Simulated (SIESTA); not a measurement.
## AgBr under changes of volume

One of the cells (23.875 Å³/atom); the others are scaled copies at fixed shape and fractional positions:

```
Ag Br
1.0
     3.62794    0.00000    0.00000
     0.00000    3.62794    0.00000
     0.00000    0.00000    3.62794
Ag Br
1 1
Direct
  0.00000 0.00000 0.00000
  0.50000 0.50000 0.50000
```

Measurements of this composition are mostly on another form, of space group No. 225.

* Program: SIESTA 5.4.2
* Functional: PBE
* Potentials or basis: PseudoDojo 0.4 standard (PBE files)
* Basis: DZP (energy shift 0.002 Ry)
* Grid cutoff: 800 Ry
* Energy shift: 0.002 Ry
* k mesh: 7 × 7 × 7
* Occupations: fermi-dirac, width 0.05 eV
* Spin: no spin polarisation

```tsv
volume (Å³/atom)	energy over the lowest point (meV/atom)	pressure (GPa)
22.003	10.64	3.0
22.471	3.71	1.8
22.939	0.00	0.8
23.875	?	?
24.343	4.42	-1.6
24.812	10.11	-2.3
```

Problem. What does the run at 23.875 Å³/atom give?

Solution. Energy over the lowest point 0.63 meV/atom; pressure -0.9 GPa.

Worked out: A Birch-Murnaghan fit of order 3 (a polynomial in V^(-2/3)) to the other rows has its minimum at 23.33 Å³/atom with B0 = V·E''(V) = 43 GPa and B' = 5.4. It gives 0.67 meV/atom at 23.875 Å³/atom, against the run's 0.63, and -dE/dV = -0.9 GPa, against -0.9.

Energies are extrapolated to zero smearing.

Caveats: semicore shells carry a single zeta, which can move pressures by several GPa and volumes by a few percent; the basis of atomic orbitals isn't converged, which shifts pressures, moduli and gaps.

Time and hardware: 6 timed runs behind this (PBE single point; inputs of 2 atoms) needed 27 to 32 s of wall time each (median 29 s), on one thread of Arm Neoverse V1. Launch command of the longest: `siesta < AgBr.fdf > AgBr.out 2>&1`. The hosts were shared with other jobs.
